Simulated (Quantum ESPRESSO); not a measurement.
# CaS (Oldhamite) (Fm-3m) in Quantum ESPRESSO: single point with PBEsol

Aim: the single point of CaS (Oldhamite) with PBEsol.

Program: Quantum ESPRESSO 7.5. These are calculated values, not measurements. Logs are shortened: lines on timing, memory, paths and dates and some standing lists are left out, and cuts for length are marked.

### 1 The structure

Symmetry: Fm-3m, No. 225, cubic system. Conventional cell: a = 5.686 Å, b = 5.686 Å, c = 5.686 Å, α = 90.00°, β = 90.00°, γ = 90.00°. Ca (site symmetry m-3m) has 6 S at 2.84 Å as nearest neighbours. S (site symmetry m-3m) is surrounded by 6 Ca at 2.84 Å.

### 2 Single point, PBEsol

The input, scf.in:

```
&CONTROL
  calculation = 'scf'
  prefix = 'pwscf'
  outdir = './tmp'
  pseudo_dir = './pseudo'
/
&SYSTEM
  ibrav = 0
  A = 4.02060916
  nat = 2
  ntyp = 2
  ecutwfc = 68
  nbnd = 14
  occupations = 'smearing'
  smearing = 'fd'
  degauss = 0.00367493
  force_symmorphic = .true.
/
&ELECTRONS
  conv_thr = 4d-10
  electron_maxstep = 120
  mixing_beta = 0.5
/
ATOMIC_SPECIES
Ca    40.0780 Ca.upf
S     32.0600 S.upf
CELL_PARAMETERS alat
   0.0000000000    0.7071067808    0.7071067808
   0.7071067808    0.0000000000    0.7071067808
   0.7071067808    0.7071067808    0.0000000000
ATOMIC_POSITIONS alat
Ca     0.0000000000    0.0000000000    0.0000000000
S      0.7071067808    0.7071067808    0.7071067808
K_POINTS automatic
16 16 16 0 0 0
```

The input, nscf.in:

```
&CONTROL
  calculation = 'nscf'
  prefix = 'pwscf'
  outdir = './tmp'
  pseudo_dir = './pseudo'
/
&SYSTEM
  ibrav = 0
  A = 4.02060916
  nat = 2
  ntyp = 2
  ecutwfc = 68
  nbnd = 33
  occupations = 'fixed'
  force_symmorphic = .true.
/
&ELECTRONS
  conv_thr = 1d-08
  diago_full_acc = .true.
  diago_thr_init = 1d-06
/
ATOMIC_SPECIES
Ca    40.0780 Ca.upf
S     32.0600 S.upf
CELL_PARAMETERS alat
   0.0000000000    0.7071067808    0.7071067808
   0.7071067808    0.0000000000    0.7071067808
   0.7071067808    0.7071067808    0.0000000000
ATOMIC_POSITIONS alat
Ca     0.0000000000    0.0000000000    0.0000000000
S      0.7071067808    0.7071067808    0.7071067808
K_POINTS automatic
16 16 16 0 0 0
```

Potentials or basis: PseudoDojo 0.4.1 SR PBEsol standard.

On the command line:

```bash
> OMP_NUM_THREADS=1 pw.x -in scf.in > scf.out
> OMP_NUM_THREADS=1 pw.x -in nscf.in > nscf.out
```

scf.out:

```text
This program is part of the open-source Quantum ESPRESSO suite
     for quantum simulation of materials; please cite
[... 9 lines left out ...]
     --------------------
     sticks:   dense  smooth     PW     G-vecs:    dense   smooth      PW
     Sum        1069    1069    313                23505    23505    3839

     Using Slab Decomposition

     bravais-lattice index     =            0
     lattice parameter (alat)  =       7.5979  a.u.
     unit-cell volume          =     310.1396 (a.u.)^3
     number of atoms/cell      =            2
     number of atomic types    =            2
     number of electrons       =        16.00
     number of Kohn-Sham states=           14
     kinetic-energy cutoff     =      68.0000  Ry
     charge density cutoff     =     272.0000  Ry
     scf convergence threshold =      4.0E-10
     mixing beta               =       0.5000
     number of iterations used =            8  plain     mixing
     Exchange-correlation= PBESOL
                           (   1   4  10   8   0   0   0)

     celldm(1)=   7.597850  celldm(2)=   0.000000  celldm(3)=   0.000000
     celldm(4)=   0.000000  celldm(5)=   0.000000  celldm(6)=   0.000000

     crystal axes: (cart. coord. in units of alat)
               a(1) = (   0.000000   0.707107   0.707107 )
               a(2) = (   0.707107   0.000000   0.707107 )
               a(3) = (   0.707107   0.707107   0.000000 )

     reciprocal axes: (cart. coord. in units 2 pi/alat)
               b(1) = ( -0.707107  0.707107  0.707107 )
               b(2) = (  0.707107 -0.707107  0.707107 )
               b(3) = (  0.707107  0.707107 -0.707107 )

     PseudoPot. # 1 for Ca read from file:
     Ca.upf
     Pseudo is Norm-conserving + core correction, Zval = 10.0
     Generated using ONCVPSP code by D. R. Hamann
     Using radial grid of 1746 points,  6 beta functions with:
                l(1) =   0
                l(2) =   0
                l(3) =   1
                l(4) =   1
                l(5) =   2
                l(6) =   2

     PseudoPot. # 2 for S  read from file:
     S.upf
     Pseudo is Norm-conserving + core correction, Zval =  6.0
     Generated using ONCVPSP code by D. R. Hamann
     Using radial grid of 1146 points,  6 beta functions with:
                l(1) =   0
                l(2) =   0
                l(3) =   1
                l(4) =   1
                l(5) =   2
                l(6) =   2

     atomic species   valence    mass     pseudopotential
     Ca               10.00    40.07800     Ca( 1.00)
     S                 6.00    32.06000     S ( 1.00)

     48 Sym. Ops., with inversion, found

   Cartesian axes

     site n.     atom                  positions (alat units)
         1        Ca     tau(   1) = (   0.0000000   0.0000000   0.0000000  )
         2        S      tau(   2) = (   0.7071068   0.7071068   0.7071068  )

     number of k points=   145  Fermi-Dirac smearing, width (Ry)=  0.0037

     Number of k-points >= 100: set verbosity='high' to print them.

     Dense  grid:    23505 G-vectors     FFT dimensions: (  40,  40,  40)

     Initial potential from superposition of free atoms

     starting charge      15.9953, renormalised to      16.0000
     Starting wfcs are    9 randomized atomic wfcs +    5 random wfcs

     Self-consistent Calculation

     iteration #  1     ecut=    68.00 Ry     beta= 0.50
     Davidson diagonalization with overlap
     ethr =  1.00E-02,  avg # of iterations =  9.3

     Threshold (ethr) on eigenvalues was too large:
     Diagonalizing with lowered threshold

     Davidson diagonalization with overlap
     ethr =  4.00E-04,  avg # of iterations =  3.8

     total energy              =     -99.63107178 Ry
     estimated scf accuracy    <       0.06100951 Ry

     iteration #  2     ecut=    68.00 Ry     beta= 0.50
     Davidson diagonalization with overlap
     ethr =  3.81E-04,  avg # of iterations =  2.3

     total energy              =     -99.64318288 Ry
     estimated scf accuracy    <       0.00488747 Ry

     iteration #  3     ecut=    68.00 Ry     beta= 0.50
     Davidson diagonalization with overlap
     ethr =  3.05E-05,  avg # of iterations =  4.7

     total energy              =     -99.64401033 Ry
     estimated scf accuracy    <       0.00093613 Ry

     iteration #  4     ecut=    68.00 Ry     beta= 0.50
     Davidson diagonalization with overlap
     ethr =  5.85E-06,  avg # of iterations =  2.7

     total energy              =     -99.64403725 Ry
     estimated scf accuracy    <       0.00002500 Ry

     iteration #  5     ecut=    68.00 Ry     beta= 0.50
     Davidson diagonalization with overlap
     ethr =  1.56E-07,  avg # of iterations =  2.9

     total energy              =     -99.64404232 Ry
     estimated scf accuracy    <       0.00000073 Ry

     iteration #  6     ecut=    68.00 Ry     beta= 0.50
     Davidson diagonalization with overlap
     ethr =  4.58E-09,  avg # of iterations =  2.5

     total energy              =     -99.64404259 Ry
     estimated scf accuracy    <       0.00000006 Ry

     iteration #  7     ecut=    68.00 Ry     beta= 0.50
     Davidson diagonalization with overlap
     ethr =  3.97E-10,  avg # of iterations =  2.4

     total energy              =     -99.64404261 Ry
     estimated scf accuracy    <          9.1E-09 Ry

     iteration #  8     ecut=    68.00 Ry     beta= 0.50
     Davidson diagonalization with overlap
     ethr =  5.68E-11,  avg # of iterations =  2.1

     total energy              =     -99.64404261 Ry
     estimated scf accuracy    <          4.4E-10 Ry

     iteration #  9     ecut=    68.00 Ry     beta= 0.50
     Davidson diagonalization with overlap
     ethr =  2.77E-12,  avg # of iterations =  3.0

     End of self-consistent calculation

     Number of k-points >= 100: set verbosity='high' to print the bands.

     the Fermi energy is     7.3292 ev

!    total energy              =     -99.64404261 Ry
     estimated scf accuracy    <          6.0E-11 Ry
     smearing contrib. (-TS)   =      -0.00000000 Ry
     internal energy E=F+TS    =     -99.64404261 Ry

     The total energy is F=E-TS. E is the sum of the following terms:
     one-electron contribution =     -27.26029404 Ry
     hartree contribution      =      18.76062617 Ry
     xc contribution           =     -20.94331382 Ry
     ewald contribution        =     -70.20106092 Ry

     convergence has been achieved in   9 iterations

=------------------------------------------------------------------------------=
   JOB DONE.
=------------------------------------------------------------------------------=
```

It took 3.4 min on 1 thread of Intel Xeon Platinum 8259CL at 2.50GHz (Skylake/Cascade Lake), shared host; peak memory 0.14 GiB.

What came out:

- Band gap on the k mesh, mean-field level: 2.23 eV, indirect (least direct gap 3.05 eV)
